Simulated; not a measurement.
AlP (P6_3mc) from a database of computed structures at its r2SCAN geometry. The base run uses PBE on a modest mesh; each further run changes one setting, sensibly or not. Doubtful ones may also carry a cap on iterations. All numbers are computed, and spin polarisation is off unless an edit sets a moment.

Base input:
```yaml
crystal:
  lattice:
    - [3.8666283068, 0.0, 0.0]
    - [-1.9333141534, 3.3485983406, 0.0]
    - [0.0, 0.0, 6.3518502566]
  atoms:
    - { symbol: Al, position: [0.3333333333, 0.6666666667, 0.0001592628] }
    - { symbol: Al, position: [0.6666666667, 0.3333333333, 0.5001592628] }
    - { symbol: P, position: [0.3333333333, 0.6666666667, 0.3748407372] }
    - { symbol: P, position: [0.6666666667, 0.3333333333, 0.8748407372] }
kpoints:
  mp_grid: { grid: [6, 6, 4] }
hamiltonian:
  xc: pbe
scf:
  occupations: { method: fixed }
  n_extra_bands: 5
output:
  forces: true
  stress: true
  eigenvalues: true
  write_density: true
  write_potential: true
  elf: true
  volumetric_format: npy
```

Base results:
```
Basis set: ecut = 420 eV, 1641 PW (Γ)
Symmetry: 12 space group operations
Space group: P63mc (ITA 186)
k-points: 21 of 144 (time reversal used)
SCF converged after 6 iterations
Free energy (F): -2588.858615 eV
Fermi energy:    5.050278 eV
--- Forces (eV/Å), atoms counted from 1 ---
  atom   1  Al      0.00000      0.00000    -0.00439
  atom   2  Al      0.00000      0.00000    -0.00439
  atom   3  P       0.00000      0.00000      0.00439
  atom   4  P       0.00000      0.00000      0.00439
--- Stress (GPa, compression-positive) ---
        1.406679       0.000000       0.000000
        0.000000       1.406679       0.000000
        0.000000       0.000000       1.246611
  P = ⅓ Tr σ = 1.3533 GPa (13.533 kbar)
```
The gap over this mesh is 1.949 eV.

Command: `dft run input.yaml --threads 4 --pin off --max-ram 4608MiB --backend cpu --events-out ev --progress --plain --runs-dir out`. It took 2 s on 4 threads of Arm Neoverse N1, with other jobs on the host, load about 0.9 per core; peak host memory 0.41 GiB.

Task: Predict the outcome of this edit.
```yaml
scf:
  occupations: { method: methfessel_paxton, width: 0.05 }
```

Result: Energy, stress and gap stay within 1 meV an atom, 0.1 GPa and 0.005 eV of the base. The width is small against the gap, so it doesn't matter.

Task: Predict the outcome of this edit.
```yaml
scf:
  n_extra_bands: 1
```

Result: Energy, stress and gap stay within 1 meV an atom, 0.1 GPa and 0.005 eV of the base. Empty bands don't enter the energy of an insulator with fixed occupations.

Task: What happens with this change?
```yaml
kpoints:
  mp_grid: { grid: [6, 6, 4], shift: [0.5, 0.5, 0.5] }
```

Result: The free energy moves by -2.8 meV an atom, the mean stress by -0.03 GPa and the gap on the mesh by +0.240 eV (to 2.188). The mesh breaks the crystal's symmetry, so the stress, and any force that symmetry no longer fixes, lose it too. The gap changes mostly because other points are sampled; a mesh that misses a band edge overestimates it.
```
Warning: crystal.symmetry: narrowed to the stabiliser of the k-point mesh — unitary ops 12 → 4 […]
Symmetry: 4 space group operations
k-points: 24 of 144 (time reversal used)
SCF converged after 6 iterations
Free energy (F): -2588.869987 eV
Fermi energy:    4.941884 eV
--- Forces (eV/Å), atoms counted from 1 ---
  atom   1  Al    -0.00147      0.00085    -0.00179
  atom   2  Al      0.00147    -0.00085    -0.00179
  atom   3  P     -0.00255      0.00147      0.00179
  atom   4  P       0.00255    -0.00147      0.00179
--- Stress (GPa, compression-positive) ---
        1.291506       0.067071       0.000000
        0.067071       1.368953       0.000000
        0.000000       0.000000       1.322841
  P = ⅓ Tr σ = 1.3278 GPa (13.278 kbar)
--- Band table (eV; the first three rows and the last of 24) ---
  k-point 0: bands = […, -0.2008, 3.0049, 3.5619, 3.9218, 4.6621, 4.7566, 8.4013, 8.7656, 9.3695, 9.9101, …]
  k-point 1: bands = […, 0.9360, 2.4885, 3.3617, 3.9144, 4.1205, 4.4128, 8.7207, 8.9384, 9.4787, 9.7466, …]
  k-point 2: bands = […, 0.0560, 1.5065, 1.8991, 3.0253, 4.0939, 4.2120, 7.9021, 8.7805, 9.4600, 9.9246, …]
  k-point 23: bands = […, -0.3159, 0.1003, 2.7066, 3.2575, 3.7081, 3.7387, 7.1569, 7.6270, 8.5036, 9.1683, …]
```

Task: Predict the outcome of this edit.
```yaml
basis:
  ecutwfc: 350
```

Result: 1225 plane waves in place of 1641. The free energy moves by +6.4 meV an atom, the mean stress by +0.03 GPa and the gap on the mesh by 0.000 eV (to 1.949). The basis is too small: these are errors of the cutoff.
```
Warning: basis.ecutwfc = 350 eV is below the records' recommended 420 eV, and the density's cutoff is lower with it unless basis.ecutrho_ratio is high enough to keep the records' density cutoff: compare with a run at a higher cutoff
Basis set: ecut = 350 eV, 1225 PW (Γ)
SCF converged after 6 iterations
Free energy (F): -2588.832946 eV
Fermi energy:    5.051114 eV
--- Forces (eV/Å), atoms counted from 1 ---
  atom   1  Al      0.00000      0.00000    -0.00433
  atom   2  Al      0.00000      0.00000    -0.00433
  atom   3  P       0.00000      0.00000      0.00431
  atom   4  P       0.00000      0.00000      0.00431
--- Stress (GPa, compression-positive) ---
        1.439251       0.000000       0.000000
        0.000000       1.439251       0.000000
        0.000000       0.000000       1.284208
  P = ⅓ Tr σ = 1.3876 GPa (13.876 kbar)
--- Band table (eV; the first three rows and the last of 21) ---
  k-point 0: bands = […, -0.5461, 4.1311, 4.1311, 4.9309, 5.0511, 5.0511, 7.4574, 8.2884, 9.2938, 9.2938, …]
  k-point 1: bands = […, 0.1542, 3.7052, 4.2451, 4.2451, 4.8907, 4.8907, 7.6724, 8.9508, 9.4015, 9.4015, …]
  k-point 2: bands = […, 1.7734, 1.7734, 4.5455, 4.5455, 4.5455, 4.5455, 8.2751, 8.2751, 9.8041, 9.8041, …]
  k-point 20: bands = […, -0.1867, -0.1867, 1.6263, 1.6263, 3.8192, 3.8192, 8.1425, 8.1425, 9.7655, 9.7655, …]
```

Task: Predict the outcome of this edit.
```yaml
accuracy: high
```

Result: Energy, stress and gap stay within 1 meV an atom, 0.1 GPa and 0.005 eV of the base. The result hardly depends on this setting here.

One of the further runs printed
```
SCF converged after 6 iterations
Free energy (F): -2588.838342 eV
Fermi energy:    5.055306 eV
--- Forces (eV/Å), atoms counted from 1 ---
  atom   1  Al      0.00000      0.00000    -0.00711
  atom   2  Al      0.00000      0.00000    -0.00711
  atom   3  P       0.00000      0.00000      0.00711
  atom   4  P       0.00000      0.00000      0.00711
--- Stress (GPa, compression-positive) ---
        1.505583       0.000000       0.000000
        0.000000       1.505583       0.000000
        0.000000       0.000000       1.195142
  P = ⅓ Tr σ = 1.4021 GPa (14.021 kbar)
```

Task: Which setting had been changed?
A. basis.ecutwfc: 200
B. scf.n_extra_bands: 0
C. kpoints.mp_grid.grid: [5, 5, 5]
D. crystal.symmetry.detect: false

Result: C. The free energy moves by +5.1 meV an atom, the mean stress by +0.05 GPa and the gap on the mesh by +0.122 eV (to 2.070). The gap changes mostly because other points are sampled; a mesh that misses a band edge overestimates it. The mesh is too coarse.
